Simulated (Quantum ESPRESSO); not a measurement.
LaSe under changes of volume

One of the cells (27.818 Å³/atom); the others are scaled copies at fixed shape and fractional positions:

```
La Se
1.0
     0.00000    3.03000    3.03000
     3.03000    0.00000    3.03000
     3.03000    3.03000    0.00000
La Se
1 1
Direct
  0.00000 0.00000 0.00000
  0.50000 0.50000 0.50000
```

```yaml
Program: Quantum ESPRESSO 7.5
Functional: PBE
Potentials_or_basis: SSSP 1.3 efficiency PBE
Cutoff: 748 eV
Density_cutoff: 5987 eV
k_mesh: 8 × 8 × 8
Occupations: fermi-dirac, width 0.05 eV
Spin: no spin polarisation
```

| volume (Å³/atom) | energy over the lowest point (meV/atom) | pressure (GPa) |
| --- | --- | --- |
| 26.149 | 49.54 | 7.3 |
| 26.705 | 27.84 | 5.3 |
| 27.262 | 12.80 | 3.4 |
| 27.818 | 3.72 | 1.8 |
| 28.374 | 0.00 | 0.4 |
| 28.931 | 1.08 | -0.9 |
| 29.487 | ? | ? |

Problem. What does the run at 29.487 Å³/atom give?

Solution. Energy over the lowest point 6.47 meV/atom; pressure -2.1 GPa.

Worked out: A Birch-Murnaghan fit of order 3 (a polynomial in V^(-2/3)) to the other rows has its minimum at 28.52 Å³/atom with B0 = V·E''(V) = 69 GPa and B' = 4.6. It gives 6.46 meV/atom at 29.487 Å³/atom, against the run's 6.47, and -dE/dV = -2.1 GPa, against -2.1.

Energies are extrapolated to zero smearing.

Run times: 7 timed runs behind this (PBE single point; inputs of 2 atoms) took 75 s to 2.3 min of wall time each (median 1.7 min), on one thread of Arm Neoverse V1. Launch command: `OMP_NUM_THREADS=1 pw.x -in pw.in > pw.out`. The hosts were shared, so the times are rough.
